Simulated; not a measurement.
Theory: DFT PBE, scalar-relativistic, plane waves, PAW. All cells share a 420 eV cutoff and Γ-centred k meshes spaced at most about 0.3 Å⁻¹ (2π included). Spin is collinear.

Each guess is relaxed in cell and atoms at zero pressure, on a coarse mesh first where it starts far from rest and then on a converged one. The steps can't lower the symmetry of the start, but it can rise. Energies are static (0 K, no zero-point motion).

Two unrelaxed guesses for MnF2:

Guess 1. (collinear spin from parallel moments)

```cif
data_structure
_symmetry_space_group_name_H-M 'P6/mmm'
_symmetry_Int_Tables_number 191
_cell_length_a 3.2286
_cell_length_b 3.2286
_cell_length_c 3.4450
_cell_angle_alpha 90.000
_cell_angle_beta 90.000
_cell_angle_gamma 120.000
_cell_volume 31.10
loop_
_atom_site_label
_atom_site_type_symbol
_atom_site_symmetry_multiplicity
_atom_site_Wyckoff_symbol
_atom_site_fract_x
_atom_site_fract_y
_atom_site_fract_z
_atom_site_occupancy
Mn1 Mn 1 a 0.00000 0.00000 0.00000 1
F1 F 2 d 0.33333 0.66667 0.50000 1
```

Guess 2. (collinear spin from parallel moments)

```cif
data_structure
_symmetry_space_group_name_H-M 'P4/mmm'
_symmetry_Int_Tables_number 123
_cell_length_a 3.2603
_cell_length_b 3.2603
_cell_length_c 3.8066
_cell_angle_alpha 90.000
_cell_angle_beta 90.000
_cell_angle_gamma 90.000
_cell_volume 40.46
loop_
_atom_site_label
_atom_site_type_symbol
_atom_site_symmetry_multiplicity
_atom_site_Wyckoff_symbol
_atom_site_fract_x
_atom_site_fract_y
_atom_site_fract_z
_atom_site_occupancy
Mn1 Mn 1 a 0.00000 0.00000 0.00000 1
F1 F 1 c 0.50000 0.50000 0.00000 1
F2 F 1 b 0.00000 0.00000 0.50000 1
```

Question: Which guess leads to the lower structure, and by how much?

Answer: Guess 2 ends lower, by 0.88 eV/atom. Guess 1: P6/mmm at 10.4 Å³/atom → P6/mmm at 11.3 Å³/atom; Guess 2: P4/mmm at 13.5 Å³/atom → P4/mmm at 13.8 Å³/atom. Counting F atoms around Mn (those within 1.25 times the shortest such distance or 1.15 times the sum of covalent radii; a plus sign parts nearer from farther groups; the shortest distance is added where it is long for a bond), the end of guess 1 has Mn 12 from 2.6 Å and the end of guess 2 has Mn 2+4. End of guess 1. Conventional cell: a = 3.775 Å, c = 2.746 Å. Around Mn lie 12 F at 2.58 Å and 2 Mn at 2.75 Å; F has 3 F at 2.18 Å, 6 Mn at 2.58 Å and 2 F at 2.75 Å. End of guess 2. Conventional cell: a = 3.235 Å, c = 3.954 Å. Mn is surrounded by 2 F at 1.98 Å and 4 F at 2.29 Å; F on its first site has 4 Mn at 2.29 Å; around F on its second site lie 2 Mn at 1.98 Å.

Ends held by symmetry can be saddle points. Neither end is the lowest form computed: that has the rutile type, space group P4_2/mnm (No. 136), is reached from a Materials Project cell and lies 151 meV/atom below the better end. No Hubbard U is applied to the 3d shell of Mn. Another magnetic order may lie lower. Some types were kept out of the candidates beforehand, so the set may lack a known form.
